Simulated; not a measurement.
# LiMg (Pm-3m): a series of runs, part 2 of 2

Earlier steps stand in the parts before.

## Step 3: Relaxation of cell and atoms, PBEsol, target pressure 2 GPa, at which the enthalpy is minimised

input.yaml

```yaml
crystal:
  lattice:
    - [3.415326, 0.0, 0.0]
    - [0.0, 3.415326, 0.0]
    - [0.0, 0.0, 3.415326]
  atoms:
    - { symbol: Mg, position: [0.5, 0.5, 0.5] }
    - { symbol: Li, position: [0.0, 0.0, 0.0] }
hamiltonian:
  xc: pbesol
  pseudopotentials: { kind: paw }
kpoints:
  mp_grid: { grid: [8, 8, 8] }
scf:
  occupations: { method: fermi_dirac, width: 0.05 }
output:
  forces: true
  stress: true
  eigenvalues: true
  write_density: true
  write_potential: true
  elf: true
  volumetric_format: npy
relax:
  f_tol: 0.01
  max_steps: 40
  cell: { stress_tol: 0.05, p_target: 2.0 }
```

Potentials or basis: built-in PAW.

The run is started by

```
> dft run input.yaml --threads 2 --pin off --max-ram 5632MiB --backend cpu --events-out ev --progress --plain --runs-dir out
```

It took 2.3 s on 2 threads of Arm Neoverse V2, shared host; peak memory 0.28 GiB.

It converged, with:

```
Free energy                                            : -2115.1647 eV
Relaxed volume                                         : 18.61 Å³/atom
Relaxed cell                                           : a = 3.339 Å, b = 3.339 Å, c = 3.339 Å, α = 90.00°, β = 90.00°, γ = 90.00°
Space group after relaxing (to 0.05 Å)                 : Pm-3m (No. 221)
Energy change on relaxing (the enthalpy is what falls) : +7.4 meV/atom
Ionic steps                                            : 4
Pressure after relaxing                                : 2.0 GPa
Band gap on the k mesh                                 : none (metal or under the smearing width)
```

Step by step:
```csv
step,energy change (eV),largest force (eV/Å),volume (Å³)
1,0.0000,0.0000,39.84
2,0.0186,0.0000,36.92
3,0.0148,0.0000,37.22
4,0.0148,0.0000,37.22
```

Final structure:
```yaml
crystal:
  lattice:
    - [3.33866, 0.00000, 0.00000]
    - [0.00000, 3.33866, 0.00000]
    - [0.00000, 0.00000, 3.33866]
  atoms:
    - { symbol: Mg, position: [0.50000, 0.50000, 0.50000] }
    - { symbol: Li, position: [0.00000, 0.00000, 0.00000] }
```

Levels at points of the mesh, in eV from the Fermi level:
| k point | band 2 | band 3 | band 4 | band 5 | band 6 | band 7 | band 8 | band 9 | band 10 | band 11 |
| --- | --- | --- | --- | --- | --- | --- | --- | --- | --- | --- |
| (0.00, 0.00, 0.00) | -45.25 | -42.21 | -42.21 | -42.21 | -5.66 | 5.47 | 5.47 | 5.47 | 6.19 | 6.19 |
| (0.00, 0.00, -0.50) | -45.25 | -42.22 | -42.21 | -42.21 | -3.33 | -1.94 | 7.90 | 7.90 | 8.70 | 9.29 |
| (0.00, -0.50, -0.50) | -45.25 | -42.22 | -42.22 | -42.21 | -0.51 | -0.51 | 0.59 | 2.39 | 10.57 | 11.95 |
| (-0.50, -0.50, -0.50) | -45.24 | -42.22 | -42.22 | -42.22 | 2.45 | 2.45 | 2.45 | 2.89 | 2.89 | 2.89 |

Caveat: the plane-wave basis is chosen anew once the cell has moved, so the energies of steps on either side of that aren't comparable; the PAW data sets come from PBE, with cores solved anew for the run's functional, which leaves a small shift of forces and pressure.

## Step 4: Relaxation of cell and atoms, PBEsol, target pressure 5 GPa, at which the enthalpy is minimised

Changes to input.yaml since step 3:

```diff
@@ -19,6 +19,2 @@
   eigenvalues: true
-  write_density: true
-  write_potential: true
-  elf: true
-  volumetric_format: npy
 relax:
@@ -26,2 +22,2 @@
   max_steps: 40
-  cell: { stress_tol: 0.05, p_target: 2.0 }
+  cell: { stress_tol: 0.05, p_target: 5.0 }
```

Potentials or basis: built-in PAW.

The run is started by

```
> dft run input.yaml --threads 2 --pin off --max-ram 5632MiB --backend cpu --events-out ev --progress --plain --runs-dir out
```

The log of the run:

```text
Warning: RAYON_NUM_THREADS=2 ignored (pool sized by the plan → 2); use --threads N
Engine: dft, aarch64-unknown-linux-gnu
Pseudopotentials: kind: paw
Pseudopotential: Mg, paw, valence charge 10, recommended cutoff 420 eV (normal), Mg.paw
Pseudopotential: Li, paw, valence charge 3, recommended cutoff 420 eV (normal), Li.paw
Functional definition: PBEsol
  exchange = pbesol_x
  correlation = pbesol_c
Crystal: 2 atoms, lattice volume = 39.838 Å³
Basis set: ecut = 420 eV, 751 PW (Γ), exchange–correlation on 48×48×48 points (8 copies of the dense FFT grid, shifted against one another)
Bands: 11, of which v1, the nominal top of the filled ones, is band 7 counted from 1 (6 counted from 0)
Symmetry: 48 space group operations
Space group: Pm-3m (ITA 221), of the structure as read, at distance tolerance 3.4e-5 Å
k-points: 35 of 512
Non-local potential: Mg, projectors of the file, l = 0: 3, l = 1: 2, l = 2: 1
Non-local potential: Li, projectors of the file, l = 0: 3, l = 1: 2, l = 2: 1
[... 64 lines left out ...]
  atom   1  Mg    -0.00000000    -0.00000000     0.00000000
  atom   2  Li    -0.00000000    -0.00000000     0.00000000
  max |Σ_I F_I| component: 1.79e-29 eV/Å
--- Stress (GPa, compression-positive) ---
        5.040151       0.000000       0.000000
        0.000000       5.040151       0.000000
        0.000000       0.000000       5.040151
  P = ⅓ Tr σ = 5.0402 GPa (50.402 kbar)
--- Band table (eV; the first three rows and the last of 35) ---
  k-point 0: bands = ["-70.5258", "-40.5369", "-37.4611", "-37.4611", "-37.4611", "-1.2795", "10.3814", "10.3814", "10.3814", "10.9895", "10.9895"]
  k-point 1: bands = ["-70.5257", "-40.5364", "-37.4631", "-37.4610", "-37.4610", "-1.0893", "8.0411", "10.5748", "10.5748", "11.2016", "13.4390"]
  k-point 2: bands = ["-70.5254", "-40.5352", "-37.4680", "-37.4605", "-37.4605", "-0.5268", "5.7048", "11.1488", "11.1488", "11.8294", "15.7505"]
  k-point 34: bands = ["-70.5235", "-40.5259", "-37.4727", "-37.4727", "-37.4727", "7.0674", "7.0674", "7.0674", "7.6761", "7.6761", "7.6761"]
--- Relaxed structure (2 steps of the walk, 2 accepted, 1 SCFs on fresh bases) ---
  F+E_penalty+E_count = -2115.10436464 eV   max|allowed force component| = 8.918e-30 eV/Å   (the final SCF, on the basis selected at the relaxed cell)
  cell:  # Å, volume = 34.3893 Å³
    - [3.2519302903313667, 1.4123486258839729e-33, -1.79753461476142e-33]
    - [1.4123486258839729e-33, 3.2519302903313667, 0.0]
    - [-1.79753461476142e-33, 0.0, 3.2519302903313667]
  atoms:
    - { symbol: Mg, position: [0.5, 0.5, 0.5] }
    - { symbol: Li, position: [-3.2944368572595385e-83, 4.511264680179253e-34, 0.0] }
```

Run time: 1.8 s. Hardware: 2 threads of Arm Neoverse V2, shared host; peak memory 0.28 GiB.

Results:

```
Free energy                                            : -2115.1044 eV
Relaxed volume                                         : 17.19 Å³/atom
Relaxed cell                                           : a = 3.252 Å, b = 3.252 Å, c = 3.252 Å, α = 90.00°, β = 90.00°, γ = 90.00°
Space group after relaxing (to 0.05 Å)                 : Pm-3m (No. 221)
Energy change on relaxing (the enthalpy is what falls) : +37.6 meV/atom
Ionic steps                                            : 3
Pressure after relaxing                                : 5.0 GPa
Band gap on the k mesh                                 : none (metal or under the smearing width)
```

Step by step:
```tsv
step	energy change (eV)	largest force (eV/Å)	volume (Å³)
1	0.0000	0.0000	39.84
2	0.0750	0.0000	34.39
3	0.0752	0.0000	34.39
```

Final structure:
```
Mg Li
1.0
     3.25193    0.00000    0.00000
     0.00000    3.25193    0.00000
     0.00000    0.00000    3.25193
Mg Li
1 1
Direct
  0.50000 0.50000 0.50000
  0.00000 0.00000 0.00000
```

Caveat: the plane-wave basis is chosen anew once the cell has moved, so the energies of steps on either side of that aren't comparable; the PAW data sets come from PBE, with cores solved anew for the run's functional, which leaves a small shift of forces and pressure.

## Step 5: Relaxation of cell and atoms, PBEsol, target pressure 10 GPa, at which the enthalpy is minimised

Changes to input.yaml since step 4:

```diff
@@ -22,2 +22,2 @@
   max_steps: 40
-  cell: { stress_tol: 0.05, p_target: 5.0 }
+  cell: { stress_tol: 0.05, p_target: 10.0 }
```

The run is started by

```
> dft run input.yaml --threads 2 --pin off --max-ram 5632MiB --backend cpu --events-out ev --progress --plain --runs-dir out
```

It took 3.4 s on 2 threads of Arm Neoverse V2, shared host; peak memory 0.28 GiB.

Results (log left out):

- Free energy: -2114.9602 eV
- Relaxed volume: 15.62 Å³/atom
- Relaxed cell: a = 3.150 Å, b = 3.150 Å, c = 3.150 Å, α = 90.00°, β = 90.00°, γ = 90.00°
- Space group after relaxing (to 0.05 Å): Pm-3m (No. 221)
- Energy change on relaxing (the enthalpy is what falls): +109.7 meV/atom
- Ionic steps: 6
- Pressure after relaxing: 10.0 GPa
- Band gap on the k mesh: none (metal or under the smearing width)

The path:
```csv
step,energy change (eV),largest force (eV/Å),volume (Å³)
1,0.0000,0.0000,39.84
2,0.0781,0.0000,34.29
3,0.2769,0.0000,30.39
4,0.2138,0.0000,31.33
5,0.2191,0.0000,31.25
6,0.2193,0.0000,31.25
```

Final structure:
```yaml
crystal:
  lattice:
    - [3.14974, 0.00000, 0.00000]
    - [0.00000, 3.14974, 0.00000]
    - [0.00000, 0.00000, 3.14974]
  atoms:
    - { symbol: Mg, position: [0.50000, 0.50000, 0.50000] }
    - { symbol: Li, position: [0.00000, 0.00000, 0.00000] }
```

Levels at points of the mesh, in eV from the Fermi level:
```
              k point  band 4  band 5  band 6  band 7  band 8  band 9
   (0.00, 0.00, 0.00)  -41.85  -41.85   -6.10    6.22    6.22    6.22
  (0.00, 0.00, -0.50)  -41.85  -41.85   -3.58   -2.02    8.71    8.71
 (0.00, -0.50, -0.50)  -41.87  -41.84   -0.59   -0.59    1.07    2.75
(-0.50, -0.50, -0.50)  -41.86  -41.86    2.53    2.53    2.53    3.37
```

Caveat: the volume moved by over 15 %; the plane-wave basis is chosen anew once the cell has moved, so the energies of steps on either side of that aren't comparable; the PAW data sets come from PBE, with cores solved anew for the run's functional, which leaves a small shift of forces and pressure.

## Step 6: Overview

```tsv
cell	target pressure (GPa)	gap on the mesh (eV)	pressure (GPa)
relaxed	0	none	0.0
relaxed to 2 GPa	2	none	2.0
relaxed to 5 GPa	5	none	5.0
relaxed to 10 GPa	10	none	10.0
```

Alike in all rows: task relaxation of cell and atoms; level PBEsol; potentials or basis built-in PAW; no spin polarisation; k mesh 8 × 8 × 8; cutoff (eV) 420; smearing fermi-dirac 0.05 eV.

Caveats: the plane-wave basis is chosen anew once the cell has moved, so the energies of steps on either side of that aren't comparable; the PAW data sets come from PBE, with cores solved anew for the run's functional, which leaves a small shift of forces and pressure; the volume moved by over 15 % (some runs).

Total energies depend on the potentials used, so only differences within one code and one set of settings carry meaning.
